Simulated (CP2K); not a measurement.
# CoO (Fm-3m) in CP2K: notebook

Aim: see how the results for CoO move with the level of theory and the settings. Levels: PBEsol, LDA, r2SCAN. Tasks: band structure.

Program: CP2K 2026.2. These are calculated values, not measurements. Logs are shortened: lines on timing, memory, paths and dates and some standing lists are left out, and cuts for length are marked.

## Step 1: Starting point

Symmetry: Fm-3m, No. 225, cubic system. The conventional cell has a = 4.263 Å, b = 4.263 Å, c = 4.263 Å, α = 90.00°, β = 90.00°, γ = 90.00°. Co (site symmetry m-3m) is surrounded by 6 O at 2.13 Å. O (site symmetry m-3m) is surrounded by 6 Co at 2.13 Å.

## Step 2: Band structure, PBEsol, collinear spin, ferromagnetic start

Contents of coo_bands.inp:

```
&GLOBAL
  PROJECT coo_bands
  RUN_TYPE ENERGY_FORCE
  PRINT_LEVEL LOW
&END GLOBAL
&FORCE_EVAL
  METHOD QS
  STRESS_TENSOR ANALYTICAL
  &DFT
    BASIS_SET_FILE_NAME BASIS_MOLOPT_UZH
    POTENTIAL_FILE_NAME POTENTIAL_UZH
    UKS T
    MULTIPLICITY 4
    &MGRID
      CUTOFF 850
      REL_CUTOFF 60
      NGRIDS 4
    &END MGRID
    &QS
      METHOD GPW
      EPS_DEFAULT 1.0E-10
    &END QS
    &KPOINTS
      SCHEME MONKHORST-PACK 11 11 11
      GAMMA_CENTERED T
      SYMMETRY T
      SYMMETRY_BACKEND SPGLIB
    &END KPOINTS
    &SCF
      SCF_GUESS ATOMIC
      EPS_SCF 1.0E-6
      MAX_SCF 150
      ADDED_MOS 13 16
      CHOLESKY OFF
      EPS_EIGVAL 1.0E-7
      &DIAGONALIZATION ON
        ALGORITHM STANDARD
      &END DIAGONALIZATION
      &MIXING ON
        METHOD PULAY_MIXING
        ALPHA 0.4
        BETA 1.5
        NBUFFER 6
      &END MIXING
      &SMEAR ON
        METHOD FERMI_DIRAC
        ELECTRONIC_TEMPERATURE [K] 300.557
      &END SMEAR
    &END SCF
    &XC
      &XC_FUNCTIONAL
        &PBE
          PARAMETRIZATION PBESOL
        &END PBE
      &END XC_FUNCTIONAL
    &END XC
    &PRINT
      &KPOINTS ON
      &END KPOINTS
      &MULLIKEN ON
      &END MULLIKEN
      &MO ON
        ENERGIES T
        OCCUPATION_NUMBERS T
        &EACH
          QS_SCF 0
        &END EACH
        ADD_LAST NUMERIC
      &END MO
      &BAND_STRUCTURE
        FILE_NAME bands.bs
        ADDED_MOS 2
        &KPOINT_SET
          UNITS B_VECTOR
          NPOINTS 6
          SPECIAL_POINT GAMMA 0.00000000 0.00000000 0.00000000
          SPECIAL_POINT X 0.50000000 0.00000000 0.50000000
          SPECIAL_POINT W 0.50000000 0.25000000 0.75000000
          SPECIAL_POINT K 0.37500000 0.37500000 0.75000000
          SPECIAL_POINT GAMMA 0.00000000 0.00000000 0.00000000
          SPECIAL_POINT L 0.50000000 0.50000000 0.50000000
          SPECIAL_POINT U 0.62500000 0.25000000 0.62500000
          SPECIAL_POINT W 0.50000000 0.25000000 0.75000000
          SPECIAL_POINT L 0.50000000 0.50000000 0.50000000
          SPECIAL_POINT K 0.37500000 0.37500000 0.75000000
        &END KPOINT_SET
        &KPOINT_SET
          UNITS B_VECTOR
          NPOINTS 6
          SPECIAL_POINT U 0.62500000 0.25000000 0.62500000
          SPECIAL_POINT X 0.50000000 0.00000000 0.50000000
        &END KPOINT_SET
      &END BAND_STRUCTURE
    &END PRINT
  &END DFT
  &SUBSYS
    &CELL
      A 3.0143962082 0.0000000000 0.0000000000
      B 1.5071981041 2.6105436934 0.0000000000
      C 1.5071981041 0.8701812311 2.4612441976
      PERIODIC XYZ
    &END CELL
    &COORD
      SCALED
      Co  0.0000000000 0.0000000000 0.0000000000
      O   0.5000000000 0.5000000000 0.5000000000
    &END COORD
    &KIND Co
      BASIS_SET TZVP-MOLOPT-PBE-GTH-q17
      POTENTIAL GTH-PBE-q17
      MAGNETIZATION 2.0
    &END KIND
    &KIND O
      BASIS_SET TZVP-MOLOPT-PBE-GTH-q6
      POTENTIAL GTH-PBE-q6
    &END KIND
    &PRINT
      &ATOMIC_COORDINATES ON
      &END ATOMIC_COORDINATES
      &CELL ON
      &END CELL
    &END PRINT
  &END SUBSYS
  &PRINT
    &FORCES ON
    &END FORCES
    &STRESS_TENSOR ON
    &END STRESS_TENSOR
  &END PRINT
&END FORCE_EVAL
```

Potentials or basis: POTENTIAL_UZH Co GTH-PBE-q17, O GTH-PBE-q6; TZVP-MOLOPT-PBE-GTH basis.

Run with:

```
$ OMP_NUM_THREADS=1 cp2k.psmp -i coo_bands.inp -o coo_bands.out
```

coo_bands.out:

```text

 CP2K| version string:                                       CP2K version 2026.2
 CP2K| Input file name                                             coo_bands.inp

 GLOBAL| Force Environment number                                              1
 GLOBAL| Basis set file name                                    BASIS_MOLOPT_UZH
 GLOBAL| Potential file name                                       POTENTIAL_UZH
 GLOBAL| MM Potential file name                                     MM_POTENTIAL
 GLOBAL| Coordinate file name                                      __STD_INPUT__
 GLOBAL| Method name                                                        CP2K
 GLOBAL| Project name                                                  coo_bands
 GLOBAL| Run type                                                   ENERGY_FORCE
 GLOBAL| FFT library                                                       FFTW3
[... 5 lines left out ...]
 GLOBAL| Global print level                                                  LOW
 GLOBAL| Total number of message passing processes                             1
 GLOBAL| Number of threads for this process                                    1
 GLOBAL| CPU model name                                                  UNKNOWN

 CELL| Volume [angstrom^3]:                                            19.368055
 CELL| Vector a [angstrom]:       3.014     0.000     0.000   |a| =     3.014396
 CELL| Vector b [angstrom]:       1.507     2.611     0.000   |b| =     3.014396
 CELL| Vector c [angstrom]:       1.507     0.870     2.461   |c| =     3.014396
 CELL| Angle (b,c), alpha [degree]:                                    60.000000
 CELL| Angle (a,c), beta  [degree]:                                    60.000000
 CELL| Angle (a,b), gamma [degree]:                                    60.000000
 CELL| Numerically orthorhombic:                                              NO
 CELL| Periodicity                                                           XYZ

 CELL_REF| Volume [angstrom^3]:                                        19.368055
 CELL_REF| Vector a [angstrom     3.014     0.000     0.000   |a| =     3.014396
 CELL_REF| Vector b [angstrom     1.507     2.611     0.000   |b| =     3.014396
 CELL_REF| Vector c [angstrom     1.507     0.870     2.461   |c| =     3.014396
 CELL_REF| Angle (b,c), alpha [degree]:                                60.000000
 CELL_REF| Angle (a,c), beta  [degree]:                                60.000000
 CELL_REF| Angle (a,b), gamma [degree]:                                60.000000
 CELL_REF| Numerically orthorhombic:                                          NO
 CELL_REF| Periodicity                                                       XYZ
[... 9 lines left out ...]
 TOTAL NUMBERS AND MAXIMUM NUMBERS

  Total number of            - Atomic kinds:                                   2
                             - Atoms:                                          2
                             - Shell sets:                                     2
                             - Shells:                                        18
                             - Primitive Cartesian functions:                 11
                             - Cartesian basis functions:                     59
                             - Spherical basis functions:                     52

  Maximum angular momentum of- Orbital basis functions:                        3
                             - Local part of the GTH pseudopotential:          2
                             - Non-local part of the GTH pseudopotential:      3

 MODULE QUICKSTEP: ATOMIC COORDINATES IN ANGSTROM

   Atom Kind Element         X             Y             Z       Z(eff)     Mass
      1    1 Co   27      0.000000      0.000000      0.000000  17.0000  58.9332
      2    2 O     8      3.014396      1.740362      1.230622   6.0000  15.9994

 SCF PARAMETERS         Density guess:                                    ATOMIC
                        --------------------------------------------------------
                        max_scf:                                             150
                        max_scf_history:                                       0
                        max_diis:                                              4
[... 5 lines left out ...]
                        --------------------------------------------------------
                        level_shift [a.u.]:                             0.000000
                        added MOs                                        13   16
                        --------------------------------------------------------
                        Mixing method:                              PULAY_MIXING
                                                charge density mixing in g-space
                        --------------------------------------------------------
[... 27 lines left out ...]
    15 Pulay/Diag. 0.40E+00   10.2     0.00007905      -161.1415989258  1.60E-04
    16 Pulay/Diag. 0.40E+00   10.1     0.00001873      -161.1423811784 -7.82E-04
    17 Pulay/Diag. 0.40E+00   10.0     0.00000538      -161.1425491485 -1.68E-04
    18 Pulay/Diag. 0.40E+00   10.0     0.00000054      -161.1424936511  5.55E-05

  *** SCF run converged in    18 steps ***

  Electronic density on regular grids:        -22.9999999804        0.0000000196
  Core density on regular grids:               22.9999999995       -0.0000000005
  Total charge density on r-space grids:        0.0000000191
  Total charge density g-space grids:           0.0000000191

  Overlap energy of the core charge distribution:               0.00000000000000
  Self energy of the core charge distribution:               -271.87588532617451
  Core Hamiltonian energy:                                     76.59189750576098
  Hartree energy:                                              52.43718904611154
  Exchange-correlation energy:                                -18.29542868992575
  Electronic entropic energy:                                  -0.00026618630911
  Fermi energy:                                                 0.39126999422438

  Total energy:                                              -161.14249365112238
  Total energy (extrapolated to T->0):                       -161.14236055796783

 MO| ALPHA EIGENVALUES AND OCCUPATION NUMBERS FOR K POINT 1
 MO|
 MO|  Index      Eigenvalue [a.u.]        Eigenvalue [eV]             Occupation
 MO|      1              -3.177128             -86.454048               1.000000
 MO|      2              -1.829023             -49.770247               1.000000
 MO|      3              -1.827882             -49.739207               1.000000
 MO|      4              -1.827882             -49.739207               1.000000
 MO|      5              -0.312811              -8.512014               1.000000
 MO|      6               0.083546               2.273394               1.000000
[... 439 lines left out ...]
 MO|     25               1.977246              53.803593               0.000000
 MO|     26               1.999504              54.409266               0.000000
 MO| Sum:                                                               9.009623
 MO| E(Fermi):            0.391270 a.u.         10.646998 eV

 [... the levels of further k-points ...]

  Integrated spin density:                                          2.9999634008
  Integrated absolute spin density:                                 3.0181485113

 !-----------------------------------------------------------------------------!
                     Mulliken Population Analysis

 #  Atom  Element  Kind  Atomic population (alpha,beta) Net charge  Spin moment
       1     Co       1         9.393851     6.673140     0.933010     2.720711
       2     O        2         3.606131     3.326879    -0.933010     0.279253
 # Total charge and spin       12.999982    10.000018    -0.000000     2.999963

 !-----------------------------------------------------------------------------!

 KPOINTS| Band Structure Calculation
 KPOINTS| Number of k-point sets                                               2
 KPOINTS| Number of added MOs/bands                                            2
 KPOINTS| Number of k-points in set    1                                      55
 KPOINTS| In units of b-vector [2pi/Bohr]
 KPOINTS| Special point     1       GAMMA     0.000000     0.000000     0.000000
 KPOINTS| Special point     2           X     0.500000     0.000000     0.500000
 KPOINTS| Special point     3           W     0.500000     0.250000     0.750000
 KPOINTS| Special point     4           K     0.375000     0.375000     0.750000
 KPOINTS| Special point     5       GAMMA     0.000000     0.000000     0.000000
 KPOINTS| Special point     6           L     0.500000     0.500000     0.500000
 KPOINTS| Special point     7           U     0.625000     0.250000     0.625000
 KPOINTS| Special point     8           W     0.500000     0.250000     0.750000
 KPOINTS| Special point     9           L     0.500000     0.500000     0.500000
 KPOINTS| Special point    10           K     0.375000     0.375000     0.750000
 KPOINTS| Number of k-points in set    2                                       7
 KPOINTS| In units of b-vector [2pi/Bohr]
 KPOINTS| Special point     1           U     0.625000     0.250000     0.625000
 KPOINTS| Special point     2           X     0.500000     0.000000     0.500000

 ENERGY| Total FORCE_EVAL ( QS ) energy [hartree]           -161.142497890228555

 FORCES| Atomic forces [hartree/bohr]
 FORCES|   Atom     x               y               z               |f|
 FORCES|      1 -7.79199277E-15 -1.42076535E-14 -3.65694638E-14   3.99987282E-14
 FORCES|      2 -1.22715597E-14  1.35053125E-15 -1.31176324E-14   1.80135336E-14
 FORCES| Sum    -2.00635524E-14 -1.28571222E-14 -4.96870963E-14
 FORCES| Total atomic force                                       5.51058914E-14

 STRESS| Analytical stress tensor [bar]
 STRESS|                        x                   y                   z
 STRESS|      x       -9.22921759692E+04  -5.18873007233E+00  -3.66892886539E+00
 STRESS|      y       -5.18873007233E+00  -9.22861767587E+04  -2.12230239099E+00
 STRESS|      z       -3.66892886539E+00  -2.12230239099E+00  -9.22846825530E+04
 STRESS| 1/3 Trace                                            -9.22876784270E+04
 STRESS| Determinant                                          -7.86015590282E+14

 STRESS| Eigenvectors and eigenvalues of the analytical stress tensor [bar]
 STRESS|                        1                   2                   3
 STRESS| Eigenvalues  -9.22966685834E+04  -9.22831877896E+04  -9.22831789080E+04
 STRESS|      x           0.816553174208     -0.551114842376     -0.171794482461
 STRESS|      y           0.471265212568      0.464532883362      0.749745489949
 STRESS|      z           0.333391681232      0.693167822960     -0.639037053775
```

Run time: 3.4 min. Hardware: 1 thread of Arm Neoverse V2, shared host; peak memory 0.41 GiB.

What came out:

| Item | Value |
| --- | --- |
| Free energy | -4384.9104 eV |
| Pressure | -9.2 GPa |
| Net moment | 3.00 μB per cell |
| Absolute moment | 3.02 μB per cell |
| Site moments | Co +2.72; O +0.28 μB |
| Mulliken charges | Co +0.93; O -0.93 e |

Caveat: Mulliken charges move with the basis; the potentials were made for another functional, which shifts forces and pressure; the basis of atomic orbitals isn't converged, which shifts pressures, moduli and gaps; a cell with one magnetic atom can't hold antiferromagnetic order, which such compounds often take.

(Continued in part 2 of 2.)
